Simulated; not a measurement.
ZrW$_{2}$: do energies and stresses tell the same story?

The calculation used DFT PBE, scalar-relativistic, plane waves, PAW.

Settings: cutoff 420 eV, Γ-centred mesh 8×8×8 on the computed 6-atom cell, Gaussian smearing of 0.10 eV; no spin polarisation.

Relaxed cell: Fd-3m, a = 7.654 Å, b = 7.654 Å, c = 7.654 Å, α = 90.00°, β = 90.00°, γ = 90.00°, 6 atoms in the primitive cell. Whether it is the stable form of this composition wasn't checked.

Energies at zero smearing and pressures from the stress tensor, at volumes with shape and atoms relaxed:
```tsv
V (Å³/atom)	E − E(first) (meV/atom)	P (GPa)
16.442	0.00	34.77
17.002	-102.35	24.06
17.563	-169.99	14.82
18.123	-207.58	6.87
18.684	-219.28	0.00
19.244	-208.64	-5.94
19.805	-178.62	-11.07
20.552	-113.01	-16.80
```

Q: Check P = −dE/dV between neighbouring volumes, and get the bulk modulus from the pressures alone.

A: With 1 eV/Å³ = 160.2 GPa:
```tsv
middle V (Å³/atom)	−ΔE/ΔV (GPa)	mean P (GPa)
16.722	29.257	29.414
17.283	19.333	19.440
17.843	10.744	10.845
18.404	3.345	3.432
18.964	-3.043	-2.972
19.525	-8.578	-8.507
20.179	-14.066	-13.936
```

The two differ by 0.16 GPa at most. The mean of two end pressures misses the average over a step by about ΔV² P″/12, up to 0.13 GPa here; with that taken off 0.03 GPa remains. The stress is the derivative of the free energy, not of the energy at zero smearing, and with free energies 0.00 GPa remains. Around V = 18.684 Å³/atom, the two neighbours give B = −V ΔP/ΔV = 18.684 × 12.81 / 1.121 = 213.5 GPa, against B0 = 212.7 GPa from the Birch–Murnaghan fit of the energies.

Spin–orbit coupling is left out, which can shift energies with elements as heavy as these.

Cost: 9 runs of about 3.3 core-minutes in all, on Arm Neoverse V1 (shared hosts).